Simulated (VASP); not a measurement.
# MgTe (P6_3mc) in VASP: a series of runs

Aim: see how the results for MgTe move with the level of theory and the settings. Levels: TPSS, revTPSS, MS2. Tasks: band structure.

Program: VASP 6.6.1. These are calculated values, not measurements. Logs are shortened: lines on timing, memory, paths and dates and some standing lists are left out, and cuts for length are marked.

## (1) The structure

Symmetry: P6_3mc, No. 186, hexagonal system. Conventional cell: a = 4.520 Å, b = 4.520 Å, c = 7.330 Å, α = 90.00°, β = 90.00°, γ = 120.00°. Te (site symmetry 3m) is surrounded by 4 Mg at 2.74 to 2.82 Å. Mg (site symmetry 3m) has 4 Te at 2.74 to 2.82 Å as nearest neighbours.

## (2) Band structure, TPSS

INCAR

```
PREC = Accurate
ENCUT = 520
EDIFF = 1E-6
ISMEAR = -1
SIGMA = 0.05
LREAL = False
LASPH = True
NELM = 100
ALGO = Normal
ISIF = 2
LWAVE = False
LCHARG = False
METAGGA = TPSS
LMIXTAU = True
NBANDS = 16
```

KPOINTS

```
regular mesh
0
Gamma
  7 7 4
```

POSCAR

```
MgTe
1.0
    4.5200000000      0.0000000000      0.0000000000
   -2.2600000000      3.9144348251      0.0000000000
    0.0000000000      0.0000000000      7.3300000000
Te Mg
2 2
Direct
    0.6666666667      0.3333333333      0.8850000000
    0.3333333333      0.6666666667      0.3850000000
    0.6666666667      0.3333333333      0.5000000000
    0.3333333333      0.6666666667      0.0000000000
```

KPOINTS_OPT

```
path GMKGALHA,LM,KH
20
line-mode
reciprocal
 0.0000000000  0.0000000000  0.0000000000  G
 0.5000000000  0.0000000000  0.0000000000  M

 0.5000000000  0.0000000000  0.0000000000  M
 0.3333333333  0.3333333333  0.0000000000  K

 0.3333333333  0.3333333333  0.0000000000  K
 0.0000000000  0.0000000000  0.0000000000  G

 0.0000000000  0.0000000000  0.0000000000  G
 0.0000000000  0.0000000000  0.5000000000  A

 0.0000000000  0.0000000000  0.5000000000  A
 0.5000000000  0.0000000000  0.5000000000  L

 0.5000000000  0.0000000000  0.5000000000  L
 0.3333333333  0.3333333333  0.5000000000  H

 0.3333333333  0.3333333333  0.5000000000  H
 0.0000000000  0.0000000000  0.5000000000  A

 0.5000000000  0.0000000000  0.5000000000  L
 0.5000000000  0.0000000000  0.0000000000  M

 0.3333333333  0.3333333333  0.0000000000  K
 0.3333333333  0.3333333333  0.5000000000  H
```

Potentials or basis: VASP PAW PBE potentials, release 64 (Te, Mg).

The run is started by

```bash
$ cat potpaw_PBE.64/Te/POTCAR potpaw_PBE.64/Mg/POTCAR > POTCAR
$ mpirun -np 1 vasp_std > vasp.out
```

OUTCAR:

```text
PREC = Accurate
   ENCUT = 520
   EDIFF = 1E-6
   ISMEAR = -1
   LREAL = False
   LASPH = True
   NELM = 100
   ISIF = 2
   METAGGA = TPSS

 ion  position               nearest neighbor table
   1  0.667  0.333  0.885-   4 2.74   4 2.74   4 2.74   3 2.82
   2  0.333  0.667  0.385-   3 2.74   3 2.74   3 2.74   4 2.82
   3  0.667  0.333  0.500-   2 2.74   2 2.74   2 2.74   1 2.82
   4  0.333  0.667  0.000-   1 2.74   1 2.74   1 2.74   2 2.82

  LATTYP: Found a hexagonal cell.
 ALAT       =     4.5200000000
 C/A-ratio  =     1.6216814159

  Lattice vectors:

 A1 = (   4.5200000000,   0.0000000000,   0.0000000000)
 A2 = (  -2.2600000000,   3.9144348251,   0.0000000000)
 A3 = (   0.0000000000,   0.0000000000,   7.3300000000)

Analysis of symmetry for initial positions (statically):
=====================================================================
 Subroutine PRICEL returns:
 Original cell was already a primitive cell.

 Routine SETGRP: Setting up the symmetry group for a
 hexagonal supercell.

 Subroutine GETGRP returns: Found 12 space group operations
 (whereof  6 operations were pure point group operations)
 out of a pool of 24 trial point group operations.

The static configuration has the point symmetry C_3v.
 The point group associated with its full space group is C_6v.

Analysis of symmetry for dynamics (positions and initial velocities):
=====================================================================
 Subroutine PRICEL returns:
 Original cell was already a primitive cell.

 Routine SETGRP: Setting up the symmetry group for a
 hexagonal supercell.

 Subroutine GETGRP returns: Found 12 space group operations
 (whereof  6 operations were pure point group operations)
 out of a pool of 24 trial point group operations.

The dynamic configuration has the point symmetry C_3v.
 The point group associated with its full space group is C_6v.

 Subroutine INISYM returns: Found 12 space group operations
 (whereof  6 operations are pure point group operations),
 and found     1 'primitive' translations

----------------------------------------------------------------------------------------

                                     Primitive cell

  volume of cell :     129.6915

  direct lattice vectors                    reciprocal lattice vectors
     4.520000000  0.000000000  0.000000000     0.221238938  0.127732360  0.000000000
    -2.260000000  3.914434825  0.000000000     0.000000000  0.255464721  0.000000000
     0.000000000  0.000000000  7.330000000     0.000000000  0.000000000  0.136425648

  length of vectors
     4.520000000  4.520000000  7.330000000     0.255464721  0.255464721  0.136425648

  position of ions in fractional coordinates (direct lattice)
     0.666666667  0.333333333  0.885000000
     0.333333333  0.666666667  0.385000000
     0.666666667  0.333333333  0.500000000
     0.333333333  0.666666667  0.000000000

  ion indices of the primitive-cell ions
   primitive index   ion index
                 1           1
                 2           2
                 3           3
                 4           4

----------------------------------------------------------------------------------------

 KPOINTS: regular mesh

Automatic generation of k-mesh.
 Grid dimensions read from file:
 generate k-points for:    7    7    4

 Generating k-lattice:

  Cartesian coordinates                     Fractional coordinates (reciprocal lattice)
     0.031605563  0.018247480  0.000000000     0.142857143  0.000000000  0.000000000
     0.000000000  0.036494960  0.000000000     0.000000000  0.142857143  0.000000000
     0.000000000  0.000000000  0.034106412     0.000000000  0.000000000  0.250000000

  Length of vectors
     0.036494960  0.036494960  0.034106412

  Shift w.r.t. Gamma in fractional coordinates (k-lattice)
     0.000000000  0.000000000  0.000000000

 Subroutine IBZKPT returns following result:
 ===========================================

 Found     24 irreducible k-points:

 Following reciprocal coordinates:
            Coordinates               Weight
[... 45 lines left out ...]
 fundamental gap:      2.8802512253
 Fermi energy:         3.1945807501

 k-point     1 :       0.0000    0.0000    0.0000
  band No.  band energies     occupation
      1      -8.3449      2.00000
      2      -7.6641      2.00000
      3      -1.2234      2.00000
      4       1.5546      2.00000
      5       1.5546      2.00000
      6       2.0622      2.00000
[... 8 lines left out ...]
     15       8.6200      0.00000
     16       9.6330      0.00000

 k-point     2 :       0.1429    0.0000    0.0000
  band No.  band energies     occupation
      1      -8.2486      2.00000
      2      -7.6100      2.00000
      3      -1.0856      2.00000
      4       0.8573      2.00000
      5       1.3268      2.00000
      6       1.3651      2.00000
[... 8 lines left out ...]
     15       8.7239      0.00000
     16       9.0727      0.00000

 k-point     3 :       0.2857    0.0000    0.0000
  band No.  band energies     occupation
      1      -7.9994      2.00000
      2      -7.4964      2.00000
      3      -0.7687      2.00000
      4      -0.1657      2.00000
      5       0.2220      2.00000
      6       1.0271      2.00000
[... 8 lines left out ...]
     15       9.2879      0.00000
     16       9.8123      0.00000

 k-point     4 :       0.4286    0.0000    0.0000
  band No.  band energies     occupation
      1      -7.7349      2.00000
      2      -7.4409      2.00000
      3      -1.0358      2.00000
      4      -0.5338      2.00000
      5      -0.0079      2.00000
      6       0.8053      2.00000
[... 8 lines left out ...]
     15       9.7008      0.00000
     16      10.6333      0.00000
[... 324 lines left out ...]
 k-point    22 :       0.2857    0.1429    0.5000
  band No.  band energies     occupation
      1      -7.6305      2.00000
      2      -7.6305      2.00000
      3      -0.8608      2.00000
      4      -0.8608      2.00000
      5       0.7743      2.00000
      6       0.7743      2.00000
[... 8 lines left out ...]
     15       9.4579      0.00000
     16       9.4579      0.00000

 k-point    23 :       0.4286    0.1429    0.5000
  band No.  band energies     occupation
      1      -7.5392      2.00000
      2      -7.5392      2.00000
      3      -1.1218      2.00000
      4      -1.1218      2.00000
      5       0.6113      2.00000
      6       0.6113      2.00000
[... 8 lines left out ...]
     15      10.8473      0.00000
     16      10.8473      0.00000

 k-point    24 :       0.2857    0.2857    0.5000
  band No.  band energies     occupation
      1      -7.5179      2.00000
      2      -7.5179      2.00000
      3      -0.9746      2.00000
      4      -0.9746      2.00000
      5       0.1692      2.00000
      6       0.1692      2.00000
[... 8 lines left out ...]
     15       9.3225      0.00000
     16       9.3225      0.00000

------------------------ aborting loop because EDIFF is reached ----------------------------------------

  FORCE on cell =-STRESS in cart. coord.  units (eV):
  Direction    XX          YY          ZZ          XY          YZ          ZX
  --------------------------------------------------------------------------------------
  -------------------------------------------------------------------------------------
  Total        2.3085067      2.3085067      1.0888322      0.0000000      0.0000000      0.0000000
  in kB       28.5187337     28.5187337     13.4511695      0.0000000      0.0000000      0.0000000
  external PRESSURE =      23.4962123 kB  Pullay stress =       0.0000000 kB

 VOLUME and BASIS-vectors are now :
 -----------------------------------------------------------------------------
  energy-cutoff  :      520.00
  volume of cell :      129.69
      direct lattice vectors                 reciprocal lattice vectors
     4.520000000  0.000000000  0.000000000     0.221238938  0.127732360  0.000000000
    -2.260000000  3.914434825  0.000000000     0.000000000  0.255464721  0.000000000
     0.000000000  0.000000000  7.330000000     0.000000000  0.000000000  0.136425648

 POSITION                                       TOTAL-FORCE (eV/Angst)
 -----------------------------------------------------------------------------------
      2.26000      1.30481      6.48705        -0.000000      0.000000     -0.229817
     -0.00000      2.60962      2.82205        -0.000000      0.000000     -0.229817
      2.26000      1.30481      3.66500         0.000000     -0.000000      0.229817
     -0.00000      2.60962      0.00000        -0.000000      0.000000      0.229817
 -----------------------------------------------------------------------------------
    total drift:                               -0.000000     -0.000000      0.000329

  FREE ENERGIE OF THE ION-ELECTRON SYSTEM (eV)
  ---------------------------------------------------
  free  energy   TOTEN  =       -36.4852835780 eV

  energy  without entropy=      -36.4852835779  energy(sigma->0) =      -36.48528358
```

Wall time 6.1 min (1 thread of Intel Xeon 6975P-C (Granite Rapids), shared host); peak memory 0.32 GiB.

What came out:

```
Free energy             : -36.4853 eV
Pressure                : 2.3 GPa
Largest force           : 0.230 eV/Å
Band gap on the k mesh  : 2.88 eV, direct
Band gap along the path : 2.88 eV, direct
```

Forces in eV/Å, atoms in the order of the input:
```
Te   0.000  0.000 -0.230
Te   0.000  0.000 -0.230
Mg   0.000  0.000  0.230
Mg   0.000  0.000  0.230
```

Stress tensor (GPa, compression positive):
```
2.85 0.00 0.00
0.00 2.85 0.00
0.00 0.00 1.35
```

Levels at the corners of the path, in eV from the valence-band top:
```
point  band 5  band 6  band 7  band 8  band 9  band 10  band 11  band 12
    Γ   -0.66   -0.15   -0.15    0.00    2.88     3.16     5.42     5.42
    M   -2.11   -1.44   -1.09   -0.61    3.20     4.02     4.47     5.69
    M   -2.11   -1.44   -1.09   -0.61    3.20     4.02     4.47     5.69
    K   -2.63   -1.60   -1.53   -1.53    3.57     6.11     6.11     6.22
    K   -2.63   -1.60   -1.53   -1.53    3.57     6.11     6.11     6.22
    Γ   -0.66   -0.15   -0.15    0.00    2.88     3.16     5.42     5.42
    Γ   -0.66   -0.15   -0.15    0.00    2.88     3.16     5.42     5.42
    A   -0.42   -0.42   -0.42   -0.42    3.73     3.73     5.66     5.66
    A   -0.42   -0.42   -0.42   -0.42    3.73     3.73     5.66     5.66
    L   -1.07   -1.07   -0.98   -0.98    3.37     3.37     4.33     4.33
    L   -1.07   -1.07   -0.98   -0.98    3.37     3.37     4.33     4.33
    H   -2.19   -2.19   -0.70   -0.70    4.06     4.06     5.25     5.25
    H   -2.19   -2.19   -0.70   -0.70    4.06     4.06     5.25     5.25
    A   -0.42   -0.42   -0.42   -0.42    3.73     3.73     5.66     5.66
    L   -1.07   -1.07   -0.98   -0.98    3.37     3.37     4.33     4.33
    M   -2.11   -1.44   -1.09   -0.61    3.20     4.02     4.47     5.69
    K   -2.63   -1.60   -1.53   -1.53    3.57     6.11     6.11     6.22
    H   -2.19   -2.19   -0.70   -0.70    4.06     4.06     5.25     5.25
```

Caveat: the PAW data sets were made with another functional, which shifts forces and pressure a little; spin-orbit coupling is left out, which moves the levels of the heavy elements. TPSS opens gaps a little over a GGA but as a rule still falls short of measured ones.

## (3) Band structure, revTPSS

INCAR

```
SYSTEM = MgTe
PREC = Accurate ; ENCUT = 520
EDIFF = 1E-7 ; ISMEAR = -1
SIGMA = 0.05 ; LREAL = .False.
LASPH = .True. ; NELM = 100
ALGO = Normal ; ISIF = 2
LWAVE = .False. ; LCHARG = .False.
METAGGA = RTPSS ; LMIXTAU = .True.
NBANDS = 16
```

KPOINTS

```
Automatic mesh
0
Gamma
  7 7 4
  0 0 0
```

POSCAR is that of step 2.

KPOINTS_OPT, as its differences from that of step 2:

```diff
@@ -1,3 +1,3 @@
 path GMKGALHA,LM,KH
-20
+10
 line-mode
```

Potentials or basis: VASP PAW PBE potentials, release 64 (Te, Mg).

The run is started by

```bash
$ cat potpaw_PBE.64/Te/POTCAR potpaw_PBE.64/Mg/POTCAR > POTCAR
$ mpirun -np 1 vasp_std > vasp.out
```

Wall time 4.8 min (1 thread of Intel Xeon 6975P-C (Granite Rapids), shared host); peak memory 0.33 GiB.

Results (log left out):

* Free energy: 22.8996 eV
* Pressure: 2.0 GPa
* Largest force: 0.229 eV/Å
* Band gap on the k mesh: 2.90 eV, direct
* Band gap along the path: 2.90 eV, direct

Forces on the atoms (eV/Å):
```
Te   0.000  0.000 -0.229
Te   0.000  0.000 -0.229
Mg   0.000  0.000  0.229
Mg   0.000  0.000  0.229
```

Stress tensor (GPa, compression positive):
```
2.45 0.00 0.00
0.00 2.45 0.00
0.00 0.00 0.99
```

Levels at the corners of the path, in eV from the valence-band top:
| point | band 4 | band 5 | band 6 | band 7 | band 8 | band 9 | band 10 | band 11 | band 12 | band 13 |
| --- | --- | --- | --- | --- | --- | --- | --- | --- | --- | --- |
| Γ | -0.66 | -0.66 | -0.15 | -0.15 | 0.00 | 2.90 | 3.19 | 5.44 | 5.44 | 5.90 |
| M | -2.84 | -2.12 | -1.44 | -1.09 | -0.61 | 3.19 | 4.02 | 4.45 | 5.71 | 6.99 |
| M | -2.84 | -2.12 | -1.44 | -1.09 | -0.61 | 3.19 | 4.02 | 4.45 | 5.71 | 6.99 |
| K | -2.76 | -2.65 | -1.60 | -1.54 | -1.54 | 3.52 | 6.14 | 6.14 | 6.17 | 6.44 |
| K | -2.76 | -2.65 | -1.60 | -1.54 | -1.54 | 3.52 | 6.14 | 6.14 | 6.17 | 6.44 |
| Γ | -0.66 | -0.66 | -0.15 | -0.15 | 0.00 | 2.90 | 3.19 | 5.44 | 5.44 | 5.90 |
| Γ | -0.66 | -0.66 | -0.15 | -0.15 | 0.00 | 2.90 | 3.19 | 5.44 | 5.44 | 5.90 |
| A | -2.10 | -0.42 | -0.42 | -0.42 | -0.42 | 3.76 | 3.76 | 5.68 | 5.68 | 5.68 |
| A | -2.10 | -0.42 | -0.42 | -0.42 | -0.42 | 3.76 | 3.76 | 5.68 | 5.68 | 5.68 |
| L | -3.42 | -1.07 | -1.07 | -0.98 | -0.98 | 3.35 | 3.35 | 4.35 | 4.35 | 7.36 |
| L | -3.42 | -1.07 | -1.07 | -0.98 | -0.98 | 3.35 | 3.35 | 4.35 | 4.35 | 7.36 |
| H | -3.18 | -2.21 | -2.21 | -0.70 | -0.70 | 4.09 | 4.09 | 5.20 | 5.20 | 6.90 |
| H | -3.18 | -2.21 | -2.21 | -0.70 | -0.70 | 4.09 | 4.09 | 5.20 | 5.20 | 6.90 |
| A | -2.10 | -0.42 | -0.42 | -0.42 | -0.42 | 3.76 | 3.76 | 5.68 | 5.68 | 5.68 |
| L | -3.42 | -1.07 | -1.07 | -0.98 | -0.98 | 3.35 | 3.35 | 4.35 | 4.35 | 7.36 |
| M | -2.84 | -2.12 | -1.44 | -1.09 | -0.61 | 3.19 | 4.02 | 4.45 | 5.71 | 6.99 |
| K | -2.76 | -2.65 | -1.60 | -1.54 | -1.54 | 3.52 | 6.14 | 6.14 | 6.17 | 6.44 |
| H | -3.18 | -2.21 | -2.21 | -0.70 | -0.70 | 4.09 | 4.09 | 5.20 | 5.20 | 6.90 |

Caveat: the PAW data sets were made with another functional, which shifts forces and pressure a little; spin-orbit coupling is left out, which moves the levels of the heavy elements.

## (4) Band structure, MS2

INCAR

```
SYSTEM = MgTe
  ALGO = Normal
  EDIFF = 1E-6
  ENCUT = 520
  ISIF = 2
  ISMEAR = -1
  LASPH = .TRUE.
  LCHARG = .FALSE.
  LMIXTAU = .TRUE.
  LREAL = .FALSE.
  LWAVE = .FALSE.
  METAGGA = MS2
  NBANDS = 16
  NELM = 100
  PREC = Accurate
  SIGMA = 0.05
```

KPOINTS

```
k-points
0
G
  7 7 4
  0 0 0
```

POSCAR is that of step 3.

KPOINTS_OPT, as its differences from that of step 3:

```diff
@@ -1,3 +1,3 @@
 path GMKGALHA,LM,KH
-10
+15
 line-mode
```

The run is started by

```bash
$ cat potpaw_PBE.64/Te/POTCAR potpaw_PBE.64/Mg/POTCAR > POTCAR
$ mpirun -np 1 vasp_std > vasp.out
```

Run time: 4.7 min. Hardware: 1 thread of Intel Xeon 6975P-C (Granite Rapids), shared host; peak memory 0.33 GiB.

It converged, with:

| Quantity | Value |
| --- | --- |
| Free energy | -11.5737 eV |
| Pressure | 1.6 GPa |
| Largest force | 0.253 eV/Å |
| Band gap on the k mesh | 3.25 eV, direct |
| Band gap along the path | 3.25 eV, direct |

Forces in eV/Å, atoms in the order of the input:
```
Te   0.000  0.000 -0.253
Te   0.000  0.000 -0.253
Mg   0.000  0.000  0.253
Mg   0.000  0.000  0.253
```

Stress tensor (GPa, compression positive):
```
2.04 0.00 0.00
0.00 2.04 0.00
0.00 0.00 0.69
```

Levels at the corners of the path, in eV from the valence-band top:
| point | band 5 | band 6 | band 7 | band 8 | band 9 | band 10 | band 11 | band 12 |
| --- | --- | --- | --- | --- | --- | --- | --- | --- |
| Γ | -0.67 | -0.16 | -0.16 | 0.00 | 3.25 | 3.42 | 5.59 | 5.59 |
| M | -2.08 | -1.43 | -1.06 | -0.62 | 3.37 | 4.25 | 4.66 | 5.90 |
| M | -2.08 | -1.43 | -1.06 | -0.62 | 3.37 | 4.25 | 4.66 | 5.90 |
| K | -2.59 | -1.57 | -1.50 | -1.50 | 3.73 | 6.24 | 6.40 | 6.40 |
| K | -2.59 | -1.57 | -1.50 | -1.50 | 3.73 | 6.24 | 6.40 | 6.40 |
| Γ | -0.67 | -0.16 | -0.16 | 0.00 | 3.25 | 3.42 | 5.59 | 5.59 |
| Γ | -0.67 | -0.16 | -0.16 | 0.00 | 3.25 | 3.42 | 5.59 | 5.59 |
| A | -0.43 | -0.43 | -0.43 | -0.43 | 4.01 | 4.01 | 5.86 | 5.86 |
| A | -0.43 | -0.43 | -0.43 | -0.43 | 4.01 | 4.01 | 5.86 | 5.86 |
| L | -1.07 | -1.07 | -0.96 | -0.96 | 3.55 | 3.55 | 4.54 | 4.54 |
| L | -1.07 | -1.07 | -0.96 | -0.96 | 3.55 | 3.55 | 4.54 | 4.54 |
| H | -2.16 | -2.16 | -0.70 | -0.70 | 4.31 | 4.31 | 5.36 | 5.36 |
| H | -2.16 | -2.16 | -0.70 | -0.70 | 4.31 | 4.31 | 5.36 | 5.36 |
| A | -0.43 | -0.43 | -0.43 | -0.43 | 4.01 | 4.01 | 5.86 | 5.86 |
| L | -1.07 | -1.07 | -0.96 | -0.96 | 3.55 | 3.55 | 4.54 | 4.54 |
| M | -2.08 | -1.43 | -1.06 | -0.62 | 3.37 | 4.25 | 4.66 | 5.90 |
| K | -2.59 | -1.57 | -1.50 | -1.50 | 3.73 | 6.24 | 6.40 | 6.40 |
| H | -2.16 | -2.16 | -0.70 | -0.70 | 4.31 | 4.31 | 5.36 | 5.36 |

Caveat: the PAW data sets were made with another functional, which shifts forces and pressure a little; spin-orbit coupling is left out, which moves the levels of the heavy elements.

## (5) The reference run

An earlier run on the cell as given: functional PBE; potentials or basis VASP PAW PBE potentials, release 64 (Te, Mg); cutoff 520 eV; k mesh 7 × 7 × 4; occupations fermi-dirac, width 0.05 eV; no spin polarisation.

* Pressure: 2.4 GPa
* Largest force: 0.235 eV/Å
* Band gap on the k mesh: 2.55 eV, direct

## (6) Summary

```tsv
task	level	gap on the mesh (eV)	pressure (GPa)	largest force (eV/Å)
band structure	TPSS	2.88	2.3	0.23
band structure	revTPSS	2.90	2.0	0.23
band structure	MS2	3.25	1.6	0.25
single point	PBE	2.55	2.4	0.24
```

Alike in all rows: potentials or basis VASP PAW PBE potentials, release 64 (Te, Mg); no spin polarisation; cell as given; k mesh 7 × 7 × 4; cutoff (eV) 520; smearing fermi-dirac 0.05 eV.

On the cell as given the gap runs from 2.55 eV (PBE) to 3.25 eV (MS2). The pressure there spans 1.6 GPa (MS2) to 2.4 GPa (PBE); a positive pressure means that this level wants a larger cell, a negative one a smaller.

Caveats: spin-orbit coupling is left out, which moves the levels of the heavy elements; the PAW data sets were made with another functional, which shifts forces and pressure a little (some runs).

Total energies depend on the potentials used, so only differences within one code and one set of settings carry meaning.
